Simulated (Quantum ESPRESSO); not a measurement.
The system is YN.

```
CELL_PARAMETERS angstrom
0.00000 2.43850 2.43850
2.43850 0.00000 2.43850
2.43850 2.43850 0.00000
ATOMIC_POSITIONS crystal
Y 0.00000 0.00000 0.00000
N 0.50000 0.50000 0.50000
```

Base run:

| Property | Result |
| --- | --- |
| Program | Quantum ESPRESSO 7.5 |
| Functional | PBE |
| Potentials or basis | SG15 PBE 1.2 |
| Cutoff | 1197 eV |
| Density cutoff | 4789 eV |
| k mesh | 6 × 6 × 6 |
| Occupations | fermi-dirac, width 0.05 eV |
| Spin | no spin polarisation |

Its results: band gap on the k mesh 0.16 eV, indirect (least direct gap 0.55 eV).

Question: The run is repeated on the same cell with these changes: functional from PBE to PBE0; q mesh for exact exchange from none to 6 × 6 × 6. What comes out?

Answer: Band gap on the k mesh 1.72 eV, indirect (least direct gap 2.20 eV).

A k mesh can miss the band edges.

Wall time of the runs with 2 atoms in the input: PBE single point, 3.9 s; PBE0 single point, 4 min. They ran on 4 MPI ranks of Intel Xeon 6975P-C (Granite Rapids). This isn't a like-for-like benchmark. The hosts were shared, so the times are rough.
